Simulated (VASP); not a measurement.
Zn2SeS:

```xyz
4
Lattice="1.9537 1.1280 6.3837 -1.9537 1.1280 6.3837 0.0000 -2.2560 6.3837" Properties=species:S:1:pos:R:3 pbc="T T T"
Zn    0.0000    0.0000    0.0717
Zn    0.0000    0.0000    9.5061
Se    0.0000    0.0000   11.9603
S     0.0000    0.0000    2.4006
```

The cell comes from a database or a generator and needn't be the stable form of this composition.

Base run:

* Program: VASP 6.6.1
* Functional: PBE
* Potentials or basis: VASP PAW PBE potentials, release 64 (Zn, Se, S)
* Cutoff: 520 eV
* k mesh: 9 × 9 × 9
* Occupations: fermi-dirac, width 0.75 eV
* Spin: no spin polarisation

Its results: band gap on the k mesh 1.57 eV, direct; pressure 3.8 GPa; largest force 0.152 eV/Å.

The run is repeated on the same cell with these changes: occupations from fermi-dirac, width 0.75 eV to gaussian, width 0.02 eV. What comes out?

Band gap on the k mesh 1.49 eV, direct; pressure 2.5 GPa; largest force 0.044 eV/Å.

Caveats: an odd mesh through Γ misses points on the zone boundary, where band edges often lie.

Two timed runs behind this (PBE single point; inputs of 4 atoms) took 14 min of wall time each, on one MPI rank of Intel Xeon Platinum 8375C (Ice Lake). Launch command: `mpirun -np 1 vasp_std > vasp.out`. The hosts were shared with other jobs, which can slow a run.
